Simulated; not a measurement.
## NaGdS2: band structure with r2SCAN

The system is NaGdS2.

```
Gd S Na
1.0
     2.00690    1.15868    6.62600
    -2.00690    1.15868    6.62600
     0.00000   -2.31737    6.62600
Gd S Na
1 2 1
Direct
  0.50000 0.50000 0.50000
  0.75668 0.75668 0.75668
  0.24332 0.24332 0.24332
  0.00000 0.00000 0.00000
```

| Property | Result |
| --- | --- |
| Program | unnamed code |
| Task | band structure |
| Functional | r2SCAN |
| Potentials or basis | built-in PAW |
| Cutoff | 500 eV (not typed: the program's choice for these potentials) |
| k mesh | 8 × 8 × 8 |
| Occupations | fermi-dirac, width 0.05 eV |
| Spin | collinear spin, ferromagnetic start |
| Starting moments | [7.0, 0.0, 0.0, 0.0] μB |
| Path | [["G", "L", "B1"], ["B", "Z", "G", "X"], ["Q", "F", "P1", "Z"], ["L", "P"]] |
| Points for each segment of the path | 14 |

* Pressure: 0.3 GPa
* Largest force: 0.029 eV/Å
* Band gap on the k mesh: 2.31 eV, indirect (least direct gap 3.06 eV)
* Band gap along the path: 2.31 eV, indirect (least direct gap 3.06 eV)
* Net moment: 7.00 μB per cell
* Absolute moment: 7.15 μB per cell
* Site moments: Gd +6.97; S -0.03; Na -0.00 μB

Forces in eV/Å, atoms in the order of the input:
```
Gd   0.000  0.000  0.000
S    0.000  0.000 -0.029
S    0.000  0.000  0.029
Na   0.000  0.000  0.000
```

Stress tensor (GPa, compression positive):
```
0.32 0.00 0.00
0.00 0.32 0.00
0.00 0.00 0.12
```

Levels at the corners of the path, in eV from the valence-band top:
Spin up:
| point | band 19 | band 20 | band 21 | band 22 | band 23 | band 24 | band 25 | band 26 | band 27 | band 28 |
| --- | --- | --- | --- | --- | --- | --- | --- | --- | --- | --- |
| Γ | -1.88 | -1.88 | -0.08 | 0.00 | 0.00 | 3.52 | 3.52 | 4.07 | 4.59 | 5.93 |
| L | -2.13 | -2.04 | -1.80 | -1.09 | -0.68 | 2.80 | 5.39 | 5.46 | 6.54 | 6.69 |
| B1 | -2.53 | -2.20 | -1.75 | -1.34 | -0.98 | 3.87 | 4.35 | 4.92 | 6.22 | 6.64 |
| B | -2.53 | -2.20 | -1.75 | -1.34 | -0.98 | 3.87 | 4.35 | 4.92 | 6.22 | 6.64 |
| Z | -1.82 | -1.82 | -1.38 | -0.12 | -0.12 | 3.56 | 3.56 | 3.85 | 6.12 | 6.12 |
| Γ | -1.88 | -1.88 | -0.08 | 0.00 | 0.00 | 3.52 | 3.52 | 4.07 | 4.59 | 5.93 |
| X | -2.40 | -2.32 | -1.68 | -1.41 | -1.02 | 3.91 | 4.61 | 4.67 | 6.14 | 6.66 |
| Q | -2.40 | -2.32 | -1.68 | -1.41 | -1.02 | 3.91 | 4.61 | 4.67 | 6.14 | 6.66 |
| F | -2.32 | -1.70 | -1.44 | -0.82 | -0.82 | 2.31 | 5.41 | 5.48 | 5.79 | 6.36 |
| P1 | -2.37 | -1.72 | -1.47 | -0.87 | -0.79 | 2.40 | 5.30 | 5.46 | 6.02 | 6.57 |
| Z | -1.82 | -1.82 | -1.38 | -0.12 | -0.12 | 3.56 | 3.56 | 3.85 | 6.12 | 6.12 |
| L | -2.13 | -2.04 | -1.80 | -1.09 | -0.68 | 2.80 | 5.39 | 5.46 | 6.54 | 6.69 |
| P | -2.37 | -1.72 | -1.47 | -0.87 | -0.79 | 2.40 | 5.30 | 5.46 | 6.02 | 6.57 |
Spin down:
```csv
point,band 12,band 13,band 14,band 15,band 16,band 17,band 18,band 19,band 20,band 21
Γ,-1.72,-1.72,-0.46,-0.34,-0.34,3.06,3.19,3.19,3.31,3.51
L,-2.05,-1.94,-1.66,-1.11,-0.79,3.10,3.12,3.16,3.20,3.22
B1,-2.41,-2.09,-1.69,-1.29,-0.94,3.05,3.07,3.11,3.17,3.22
B,-2.41,-2.09,-1.69,-1.29,-0.94,3.05,3.07,3.11,3.17,3.22
Z,-1.72,-1.66,-1.66,-0.44,-0.44,3.03,3.19,3.19,3.31,3.42
Γ,-1.72,-1.72,-0.46,-0.34,-0.34,3.06,3.19,3.19,3.31,3.51
X,-2.32,-2.17,-1.63,-1.35,-0.97,3.05,3.09,3.10,3.16,3.22
Q,-2.32,-2.17,-1.63,-1.35,-0.97,3.05,3.09,3.10,3.16,3.22
F,-2.15,-1.56,-1.34,-0.97,-0.92,2.84,3.07,3.11,3.16,3.21
P1,-2.22,-1.58,-1.37,-1.00,-0.89,2.92,3.09,3.12,3.17,3.22
Z,-1.72,-1.66,-1.66,-0.44,-0.44,3.03,3.19,3.19,3.31,3.42
L,-2.05,-1.94,-1.66,-1.11,-0.79,3.10,3.12,3.16,3.20,3.22
P,-2.22,-1.58,-1.37,-1.00,-0.89,2.92,3.09,3.12,3.17,3.22
```

Run time: 100 s on 2 threads of Intel(R) Xeon(R) Processor @ 2.50GHz (Skylake/Cascade Lake) (shared host), peak memory 0.85 GiB.

Caveat: the magnetic or orbital state may not be the lowest; spin-orbit coupling is left out, which moves the levels of the heavy elements; a cell with one magnetic atom can't hold antiferromagnetic order, which such compounds often take; without U or exact exchange the f levels are misplaced, which can shift volumes; the PAW data sets come from PBE, with cores solved anew for the run's functional, which leaves a small shift of forces and pressure. r2SCAN opens gaps a little over a GGA but as a rule still falls short of measured ones.
